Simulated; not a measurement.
Geometry optimisation: input, command and trajectory.

```yaml
crystal:
  lattice:
    - [3.0103548409, 0.0, 0.0]
    - [0.0, 3.0103548409, 0.0]
    - [0.0, 0.0, 3.4498052345]
  atoms:
    - { symbol: Nb, position: [0.0, 0.0, 0.0] }
    - { symbol: Ru, position: [0.5, 0.5, 0.5] }
basis:
  ecutwfc: 420
kpoints:
  mp_grid: { grid: [18, 18, 16] }
hamiltonian:
  xc: pbesol
scf:
  occupations: { method: gaussian, width: 0.1 }
output:
  forces: true
  stress: true
  eigenvalues: true
relax:
  adjacent_minimum: "off"
  f_tol: 0.008
  max_steps: 40
  cell: { stress_tol: 0.015, fix: [c, angles] }
```

```bash
dft run input.yaml --threads 1 --pin off --max-ram 2560MiB --backend cpu --events-out ev --progress --plain --runs-dir out
```

Computed with DFT PBEsol, scalar-relativistic, plane waves, PAW.

Of 5 frames 4 are shown, positions in Å and forces in eV/Å; the SCF threshold varies from step to step. Steps run on the plane waves of an earlier cell, with a Pulay correction in the pressure. The basis is chosen afresh for the last frame, the zero of the energies, and at times for earlier ones too; energy and pressure can step there, also at an unchanged geometry. Where two frames share a geometry here, they differ by under 2 meV/atom and 0.3 GPa. The mark taken_back stands on steps that the optimiser undid.

```xyz
2
Lattice="3.0104 0.0000 0.0000 0.0000 3.0104 0.0000 0.0000 0.0000 3.4498" Properties=species:S:1:pos:R:3:forces:R:3 pbc="T T T" step=1 free_energy_over_end_meV_per_atom=0.40 pressure_GPa=-2.52
Nb    0.0000    0.0000    0.0000    0.0000    0.0000    0.0000
Ru    1.5052    1.5052    1.7249    0.0000    0.0000    0.0000
2
Lattice="2.9870 0.0000 0.0000 0.0000 2.9870 0.0000 0.0000 0.0000 3.4498" Properties=species:S:1:pos:R:3:forces:R:3 pbc="T T T" step=2 free_energy_over_end_meV_per_atom=1.24 pressure_GPa=1.40 taken_back
Nb    0.0000    0.0000    0.0000    0.0000    0.0000    0.0000
Ru    1.4935    1.4935    1.7249    0.0000    0.0000    0.0000
2
Lattice="3.0021 0.0000 0.0000 0.0000 3.0021 0.0000 0.0000 0.0000 3.4498" Properties=species:S:1:pos:R:3:forces:R:3 pbc="T T T" step=3 free_energy_over_end_meV_per_atom=-0.02 pressure_GPa=-1.17
Nb    0.0000    0.0000    0.0000    0.0000    0.0000    0.0000
Ru    1.5011    1.5011    1.7249    0.0000    0.0000    0.0000
2
Lattice="3.0020 0.0000 0.0000 0.0000 3.0020 0.0000 0.0000 0.0000 3.4498" Properties=species:S:1:pos:R:3:forces:R:3 pbc="T T T" step=5 free_energy_over_end_meV_per_atom=0.00 pressure_GPa=-1.14
Nb    0.0000    0.0000    0.0000    0.0000    0.0000    0.0000
Ru    1.5010    1.5010    1.7249    0.0000    0.0000    0.0000
```

Time: 84 s on 1 thread of Arm Neoverse V1 (shared host), peak memory 0.54 GiB.